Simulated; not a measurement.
Program: an electronic-structure code.

The input (input.yaml):

```yaml
accuracy: low
crystal:
  lattice:
    - [-6.748451, -6.438223, 0.0]
    - [3.952701, -6.438223, 0.0]
    - [1.419291, 0.330905, 6.511987]
  atoms:
    - { symbol: Na, position: [0.29066045, 0.52595828, 0.30032564] }
    - { symbol: Ti, position: [0.06579476, 0.34921918, 0.92831677] }
    - { symbol: Ti, position: [0.92597222, 0.64962958, 0.09207056] }
    - { symbol: Si, position: [0.98402078, 0.73291178, 0.60793327] }
    - { symbol: Si, position: [0.02569123, 0.29188056, 0.41628604] }
    - { symbol: Si, position: [0.33401558, 0.54035745, 0.80827418] }
    - { symbol: Si, position: [0.67962408, 0.42858316, 0.18729996] }
    - { symbol: O, position: [0.8907857, 0.72387137, 0.38716841] }
    - { symbol: O, position: [0.09616309, 0.3018336, 0.64534339] }
    - { symbol: O, position: [0.9637851, 0.58788672, 0.80328215] }
    - { symbol: O, position: [0.06691568, 0.40784062, 0.21830524] }
    - { symbol: O, position: [0.17027344, 0.667152, 0.65508202] }
    - { symbol: O, position: [0.84076724, 0.31270382, 0.35509243] }
    - { symbol: O, position: [0.42716956, 0.42929816, 0.65543783] }
    - { symbol: O, position: [0.57277788, 0.53664982, 0.33704479] }
    - { symbol: O, position: [0.29149208, 0.41154237, 0.98502481] }
    - { symbol: O, position: [0.72629512, 0.58094165, 0.05656327] }
    - { symbol: O, position: [0.91214459, 0.21989452, 0.92413057] }
    - { symbol: O, position: [0.06994601, 0.81789303, 0.10506397] }
    - { symbol: Na, position: [0.24174429, 0.94363533, 0.64398336] }
    - { symbol: Na, position: [0.79214087, 0.01867795, 0.31034198] }
    - { symbol: Ti, position: [0.57618225, 0.84572734, 0.92991026] }
    - { symbol: Ti, position: [0.42908683, 0.13056157, 0.08428718] }
    - { symbol: Si, position: [0.49776661, 0.21036388, 0.61046799] }
    - { symbol: Si, position: [0.53181662, 0.75173433, 0.40100416] }
    - { symbol: Si, position: [0.83806151, 0.06242845, 0.82176488] }
    - { symbol: Si, position: [0.17923693, 0.94639099, 0.20189482] }
    - { symbol: O, position: [0.41958787, 0.18269811, 0.38456723] }
    - { symbol: O, position: [0.5992055, 0.78297208, 0.63598242] }
    - { symbol: O, position: [0.47706675, 0.08976102, 0.81227042] }
    - { symbol: O, position: [0.55059342, 0.89006501, 0.21096621] }
    - { symbol: O, position: [0.67633421, 0.16439529, 0.63212482] }
    - { symbol: O, position: [0.33554201, 0.80574218, 0.34800662] }
    - { symbol: O, position: [0.95065283, 0.95648829, 0.6618024] }
    - { symbol: O, position: [0.12266166, 0.08587092, 0.35696731] }
    - { symbol: O, position: [0.77334479, 0.91826475, 0.96214293] }
    - { symbol: O, position: [0.22703174, 0.07499432, 0.02475093] }
    - { symbol: O, position: [0.42135053, 0.69253188, 0.89934739] }
    - { symbol: O, position: [0.60327747, 0.26531947, 0.11841266] }
total_charge: -1
basis:
  ecutwfc: 420.0
kpoints:
  mp_grid: { grid: [1, 2, 2] }
hamiltonian:
  xc: pbe
scf:
  occupations: { method: fermi_dirac, width: 0.05 }
  lower_state_search: "off"
  max_iter: 51
md:
  timestep: 1
  n_steps: 25
  ensemble: nve
  temperature: 800.0
  initial_velocities: maxwell_boltzmann
  seed: 24567
  friction: 0.01
```

Run as:

```bash
$ dft run input.yaml --threads 2 --pin off --max-ram 5120MiB --backend cpu --events-out ev --progress --plain --runs-dir out
```

Task: Does this input run?

Result: The input was rejected before any iteration.

```
Error: invalid value for `md.friction`: only applies to ensemble: nvt_langevin or npt_langevin — drop it or switch ensemble
```

The PBE dynamics run behind this (39 atoms in its input) lasted 0.02 s of wall time on 2 threads of Arm Neoverse V2. The host was shared with other jobs. The program was a development build.
